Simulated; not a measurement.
**MgRh**

```
Mg Rh
1.0
     3.08685    0.00000    0.00000
     0.00000    3.08685    0.00000
     0.00000    0.00000    3.08685
Mg Rh
1 1
Cartesian
  0.0000 0.0000 0.0000
  1.5434 1.5434 1.5434
```

Atoms are numbered in the order listed.

Structure from Materials Project entry mp-1172 (possibly hypothetical), not relaxed further.

Spin polarisation is left out, and whether a magnetic state lies lower isn't shown here.

Levels of theory: DFT, r2SCAN, all-electron LAPW, scalar-relativistic; DFT, r2SCAN, PAW with the program's default frozen-core files, scalar-relativistic.

For LAPW: a Γ-centred 12×12×12 k mesh, Fermi–Dirac smearing of 0.05 eV, basis error target 0.25 meV/atom, no spin polarisation. PAW takes a cutoff of 500 eV at this cell (files made with PBE, cores remade for this functional). The runs share mesh, smearing and spin set-up. Values come from LAPW unless marked.

```json
{
 "Pressure at this cell": "0.37 GPa",
 "Band gap": "none: with an odd electron count and no spin polarisation the bands can't all be full, a metal in this set-up (spin order or a larger cell could open a gap)",
 "Density of states at the Fermi level (0.2 eV bin)": "0.93 states/eV per cell",
 "Löwdin charges (with 0.30 e of the cell spilling out of the atomic basis, so their sizes and signs hang on that basis)": "Mg1 1.10, Rh2 -0.80 e",
 "Bader charges (from the PAW run)": "Mg1 +1.58, Rh2 -1.58 e",
 "Volume per atom": "14.71 Å³"
}
```

Time and hardware: of two timed runs behind this (inputs of 2 atoms), the shorter needed 16 s of wall time and the longer 32 s, on one thread (processor not recorded). The program was a development build.
